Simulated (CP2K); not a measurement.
# SnS (Pnma) in CP2K: a series of runs, part 2 of 2

CP2K 2026.2. The steps go on from the part before.

## 3. Band structure, PBE

sns_bands.inp

```
&GLOBAL
  PROJECT sns_bands
  RUN_TYPE ENERGY_FORCE
  PRINT_LEVEL LOW
&END GLOBAL
&FORCE_EVAL
  METHOD QS
  STRESS_TENSOR ANALYTICAL
  &DFT
    BASIS_SET_FILE_NAME BASIS_MOLOPT_UZH
    POTENTIAL_FILE_NAME POTENTIAL_UZH
    &MGRID
      CUTOFF 600
      REL_CUTOFF 60
      NGRIDS 4
    &END MGRID
    &QS
      METHOD GPW
      EPS_DEFAULT 1.0E-9
    &END QS
    &KPOINTS
      SCHEME MONKHORST-PACK 2 5 5
      GAMMA_CENTERED T
      SYMMETRY T
      SYMMETRY_BACKEND SPGLIB
    &END KPOINTS
    &SCF
      SCF_GUESS ATOMIC
      EPS_SCF 1.0E-6
      MAX_SCF 100
      ADDED_MOS 22
      CHOLESKY OFF
      EPS_EIGVAL 1.0E-7
      &DIAGONALIZATION ON
        ALGORITHM STANDARD
      &END DIAGONALIZATION
      &MIXING ON
        METHOD BROYDEN_MIXING
        ALPHA 0.4
        BETA 1.5
        NBUFFER 8
      &END MIXING
      &SMEAR ON
        METHOD FERMI_DIRAC
        ELECTRONIC_TEMPERATURE 580.23
      &END SMEAR
    &END SCF
    &XC
      &XC_FUNCTIONAL
        &GGA_X_PBE
        &END GGA_X_PBE
        &GGA_C_PBE
        &END GGA_C_PBE
      &END XC_FUNCTIONAL
    &END XC
    &PRINT
      &KPOINTS ON
      &END KPOINTS
      &MULLIKEN ON
      &END MULLIKEN
      &MO ON
        ENERGIES T
        OCCUPATION_NUMBERS T
        &EACH
          QS_SCF 0
        &END EACH
        ADD_LAST NUMERIC
      &END MO
      &BAND_STRUCTURE
        FILE_NAME bands.bs
        ADDED_MOS 2
        &KPOINT_SET
          UNITS B_VECTOR
          NPOINTS 10
          SPECIAL_POINT GAMMA 0.00000000 0.00000000 0.00000000
          SPECIAL_POINT X 0.00000000 0.50000000 0.00000000
          SPECIAL_POINT S 0.00000000 0.50000000 0.50000000
          SPECIAL_POINT Y 0.00000000 0.00000000 0.50000000
          SPECIAL_POINT GAMMA 0.00000000 0.00000000 0.00000000
          SPECIAL_POINT Z 0.50000000 0.00000000 0.00000000
          SPECIAL_POINT U 0.50000000 0.50000000 0.00000000
          SPECIAL_POINT R 0.50000000 0.50000000 0.50000000
          SPECIAL_POINT T 0.50000000 0.00000000 0.50000000
          SPECIAL_POINT Z 0.50000000 0.00000000 0.00000000
        &END KPOINT_SET
        &KPOINT_SET
          UNITS B_VECTOR
          NPOINTS 10
          SPECIAL_POINT Y 0.00000000 0.00000000 0.50000000
          SPECIAL_POINT T 0.50000000 0.00000000 0.50000000
        &END KPOINT_SET
        &KPOINT_SET
          UNITS B_VECTOR
          NPOINTS 10
          SPECIAL_POINT U 0.50000000 0.50000000 0.00000000
          SPECIAL_POINT X 0.00000000 0.50000000 0.00000000
        &END KPOINT_SET
        &KPOINT_SET
          UNITS B_VECTOR
          NPOINTS 10
          SPECIAL_POINT S 0.00000000 0.50000000 0.50000000
          SPECIAL_POINT R 0.50000000 0.50000000 0.50000000
        &END KPOINT_SET
      &END BAND_STRUCTURE
    &END PRINT
  &END DFT
  &SUBSYS
    &CELL
      ABC 11.2000000000 3.9870000000 4.3340000000
      ALPHA_BETA_GAMMA 90.0000000000 90.0000000000 90.0000000000
      PERIODIC XYZ
    &END CELL
    &COORD
      Sn  9.8627200000 2.9902500000 3.8147868000
      Sn  6.9372800000 0.9967500000 1.6477868000
      Sn  4.2627200000 2.9902500000 2.6862132000
      Sn  1.3372800000 0.9967500000 0.5192132000
      S   1.6710400000 2.9902500000 2.2567138000
      S   3.9289600000 0.9967500000 0.0897138000
      S   7.2710400000 2.9902500000 4.2442862000
      S   9.5289600000 0.9967500000 2.0772862000
    &END COORD
    &KIND Sn
      BASIS_SET DZVP-MOLOPT-PBE-GTH-q14
      POTENTIAL GTH-PBE-q14
    &END KIND
    &KIND S
      BASIS_SET DZVP-MOLOPT-PBE-GTH-q6
      POTENTIAL GTH-PBE-q6
    &END KIND
    &PRINT
      &ATOMIC_COORDINATES ON
      &END ATOMIC_COORDINATES
      &CELL ON
      &END CELL
      &SYMMETRY ON
      &END SYMMETRY
    &END PRINT
  &END SUBSYS
  &PRINT
    &FORCES ON
    &END FORCES
    &STRESS_TENSOR ON
    &END STRESS_TENSOR
  &END PRINT
&END FORCE_EVAL
```

Potentials or basis: POTENTIAL_UZH Sn GTH-PBE-q14, S GTH-PBE-q6; DZVP-MOLOPT-PBE-GTH basis.

Run with:

```bash
> OMP_NUM_THREADS=1 cp2k.psmp -i sns_bands.inp -o sns_bands.out
```

sns_bands.out:

```text

 CP2K| version string:                                       CP2K version 2026.2
 CP2K| Input file name                                             sns_bands.inp

 GLOBAL| Force Environment number                                              1
 GLOBAL| Basis set file name                                    BASIS_MOLOPT_UZH
 GLOBAL| Potential file name                                       POTENTIAL_UZH
 GLOBAL| MM Potential file name                                     MM_POTENTIAL
 GLOBAL| Coordinate file name                                      __STD_INPUT__
 GLOBAL| Method name                                                        CP2K
 GLOBAL| Project name                                                  sns_bands
 GLOBAL| Run type                                                   ENERGY_FORCE
 GLOBAL| FFT library                                                       FFTW3
[... 8 lines left out ...]
 GLOBAL| CPU model name                                                  UNKNOWN

 CELL| Volume [angstrom^3]:                                           193.532170
 CELL| Vector a [angstrom]:      11.200     0.000     0.000   |a| =    11.200000
 CELL| Vector b [angstrom]:       0.000     3.987     0.000   |b| =     3.987000
 CELL| Vector c [angstrom]:       0.000     0.000     4.334   |c| =     4.334000
 CELL| Angle (b,c), alpha [degree]:                                    90.000000
 CELL| Angle (a,c), beta  [degree]:                                    90.000000
 CELL| Angle (a,b), gamma [degree]:                                    90.000000
 CELL| Numerically orthorhombic:                                             YES
 CELL| Periodicity                                                           XYZ

 CELL_REF| Volume [angstrom^3]:                                       193.532170
 CELL_REF| Vector a [angstrom    11.200     0.000     0.000   |a| =    11.200000
 CELL_REF| Vector b [angstrom     0.000     3.987     0.000   |b| =     3.987000
 CELL_REF| Vector c [angstrom     0.000     0.000     4.334   |c| =     4.334000
 CELL_REF| Angle (b,c), alpha [degree]:                                90.000000
 CELL_REF| Angle (a,c), beta  [degree]:                                90.000000
 CELL_REF| Angle (a,b), gamma [degree]:                                90.000000
 CELL_REF| Numerically orthorhombic:                                         YES
 CELL_REF| Periodicity                                                       XYZ

[... 8 lines left out ...]
 TOTAL NUMBERS AND MAXIMUM NUMBERS

  Total number of            - Atomic kinds:                                   2
[... 1098 lines left out ...]
       7     S        2          6.458817                             -0.458817
       8     S        2          6.458817                             -0.458817
 # Total charge                             80.000000                  0.000000

 !-----------------------------------------------------------------------------!

 KPOINTS| Band Structure Calculation
 KPOINTS| Number of k-point sets                                               4
 KPOINTS| Number of added MOs/bands                                            2
 KPOINTS| Number of k-points in set    1                                      91
 KPOINTS| In units of b-vector [2pi/Bohr]
 KPOINTS| Special point     1       GAMMA     0.000000     0.000000     0.000000
 KPOINTS| Special point     2           X     0.000000     0.500000     0.000000
 KPOINTS| Special point     3           S     0.000000     0.500000     0.500000
 KPOINTS| Special point     4           Y     0.000000     0.000000     0.500000
 KPOINTS| Special point     5       GAMMA     0.000000     0.000000     0.000000
 KPOINTS| Special point     6           Z     0.500000     0.000000     0.000000
 KPOINTS| Special point     7           U     0.500000     0.500000     0.000000
 KPOINTS| Special point     8           R     0.500000     0.500000     0.500000
 KPOINTS| Special point     9           T     0.500000     0.000000     0.500000
 KPOINTS| Special point    10           Z     0.500000     0.000000     0.000000
 KPOINTS| Number of k-points in set    2                                      11
 KPOINTS| In units of b-vector [2pi/Bohr]
 KPOINTS| Special point     1           Y     0.000000     0.000000     0.500000
 KPOINTS| Special point     2           T     0.500000     0.000000     0.500000
 KPOINTS| Number of k-points in set    3                                      11
 KPOINTS| In units of b-vector [2pi/Bohr]
 KPOINTS| Special point     1           U     0.500000     0.500000     0.000000
 KPOINTS| Special point     2           X     0.000000     0.500000     0.000000
 KPOINTS| Number of k-points in set    4                                      11
 KPOINTS| In units of b-vector [2pi/Bohr]
 KPOINTS| Special point     1           S     0.000000     0.500000     0.500000
 KPOINTS| Special point     2           R     0.500000     0.500000     0.500000

 ENERGY| Total FORCE_EVAL ( QS ) energy [hartree]           -311.224509018309789

 FORCES| Atomic forces [hartree/bohr]
 FORCES|   Atom     x               y               z               |f|
 FORCES|      1  2.51752761E-03  1.61054359E-09  1.53390500E-03   2.94801794E-03
 FORCES|      2 -2.51747791E-03  1.61020462E-09  1.53372118E-03   2.94787987E-03
 FORCES|      3  2.51742320E-03  1.61057305E-09 -1.53392440E-03   2.94793888E-03
 FORCES|      4 -2.51737617E-03  1.61017528E-09 -1.53373974E-03   2.94780263E-03
 FORCES|      5 -2.78379564E-03  2.73075726E-11  1.58110214E-03   3.20146875E-03
 FORCES|      6  2.78374675E-03 -4.24670672E-11  1.58090099E-03   3.20132690E-03
 FORCES|      7 -2.78376994E-03  2.68468537E-11 -1.58108108E-03   3.20143600E-03
 FORCES|      8  2.78372211E-03 -4.23281706E-11 -1.58088409E-03   3.20129713E-03
 FORCES| Sum     4.46562232E-12  6.41085573E-09 -2.65987232E-12
 FORCES| Total atomic force                                       6.41085783E-09

 STRESS| Analytical stress tensor [bar]
 STRESS|                        x                   y                   z
 STRESS|      x        3.09469063579E+04  -4.26948819928E-05   4.50543985169E-04
 STRESS|      y       -4.26948819928E-05   2.79343065147E+04   2.37288295346E-07
 STRESS|      z        4.50543985169E-04   2.37288295346E-07   2.52463457730E+04
 STRESS| 1/3 Trace                                             2.80425195485E+04
 STRESS| Determinant                                           2.18249702816E+13

 STRESS| Eigenvectors and eigenvalues of the analytical stress tensor [bar]
 STRESS|                        1                   2                   3
 STRESS| Eigenvalues   2.52463457730E+04   2.79343065147E+04   3.09469063579E+04
 STRESS|      x          -0.000000079035      0.000000014172      1.000000000000
 STRESS|      y          -0.000000000088      1.000000000000     -0.000000014172
 STRESS|      z           1.000000000000      0.000000000088      0.000000079035
```

What came out:

```
Free energy             : -8468.8496 eV
Pressure                : 2.8 GPa
Largest force           : 0.165 eV/Å
Band gap on the k mesh  : 1.00 eV, indirect (least direct gap 1.31 eV)
Band gap along the path : 0.86 eV, indirect (least direct gap 0.99 eV)
Mulliken charges        : Sn +0.46; S -0.46 e
```

Forces in eV/Å, atoms in the order of the input:
```
Sn   0.129  0.000  0.079
Sn  -0.129  0.000  0.079
Sn   0.129  0.000 -0.079
Sn  -0.129  0.000 -0.079
S   -0.143  0.000  0.081
S    0.143  0.000  0.081
S   -0.143  0.000 -0.081
S    0.143  0.000 -0.081
```

Levels at the corners of the path, in eV from the valence-band top:
```csv
point,band 37,band 38,band 39,band 40,band 41,band 42,band 43,band 44
Γ,-1.80,-1.13,-0.69,-0.47,0.92,3.09,3.36,3.37
X,-0.96,-0.96,-0.88,-0.88,1.35,1.35,1.62,1.62
S,-2.32,-2.32,-1.37,-1.37,2.83,2.83,3.06,3.06
Y,-0.90,-0.90,-0.10,-0.10,1.51,1.51,1.98,1.98
Γ,-1.80,-1.13,-0.69,-0.47,0.92,3.09,3.36,3.37
Z,-2.02,-2.02,-0.54,-0.54,2.66,2.66,3.07,3.07
U,-1.03,-1.03,-1.03,-1.03,1.68,1.68,1.68,1.68
R,-1.57,-1.57,-1.57,-1.57,2.80,2.80,2.80,2.80
T,-0.69,-0.69,-0.07,-0.07,1.46,1.46,1.98,1.98
Z,-2.02,-2.02,-0.54,-0.54,2.66,2.66,3.07,3.07
Y,-0.90,-0.90,-0.10,-0.10,1.51,1.51,1.98,1.98
T,-0.69,-0.69,-0.07,-0.07,1.46,1.46,1.98,1.98
U,-1.03,-1.03,-1.03,-1.03,1.68,1.68,1.68,1.68
X,-0.96,-0.96,-0.88,-0.88,1.35,1.35,1.62,1.62
S,-2.32,-2.32,-1.37,-1.37,2.83,2.83,3.06,3.06
R,-1.57,-1.57,-1.57,-1.57,2.80,2.80,2.80,2.80
```

Caveat: Mulliken charges move with the basis; spin-orbit coupling is left out, which moves the levels of the heavy elements; the mesh misses the band edges, which the band path finds closer together; the basis of atomic orbitals isn't converged, which shifts pressures, moduli and gaps.

## 4. How close it comes

Step 2. A measured gap of SnS is 1.16 eV (indirect; 20 K; “Linear dichroism of the optical properties of SnS and SnSe van der Waals crystals”, 2024, arxiv:2409.17412); the calculated 0.80 eV misses it by -0.36 eV. 2 values of this kind are on record (1.09 to 1.16 eV); this one was drawn at random. Spin-orbit coupling on Sn is left out. The value is that of PBE in an atomic basis (POTENTIAL_UZH Sn GTH-PBE-q4, S GTH-PBE-q6; DZVP-MOLOPT-PBE-GTH basis), whose error adds to the functional's,, without temperature or zero-point motion. Semilocal functionals fall short of measured gaps as a rule.

Step 3. Against the measured gap of SnS, 1.09 eV (indirect; 300 K; “Linear dichroism of the optical properties of SnS and SnSe van der Waals crystals”, 2024, arxiv:2409.17412), the calculated 0.86 eV is off by -0.23 eV. 2 values of this kind are on record (1.09 to 1.16 eV); this one was drawn at random. Spin-orbit coupling on Sn is left out. The value is that of PBE in an atomic basis (POTENTIAL_UZH Sn GTH-PBE-q14, S GTH-PBE-q6; DZVP-MOLOPT-PBE-GTH basis), whose error adds to the functional's,, without temperature or zero-point motion. Semilocal functionals fall short of measured gaps as a rule.
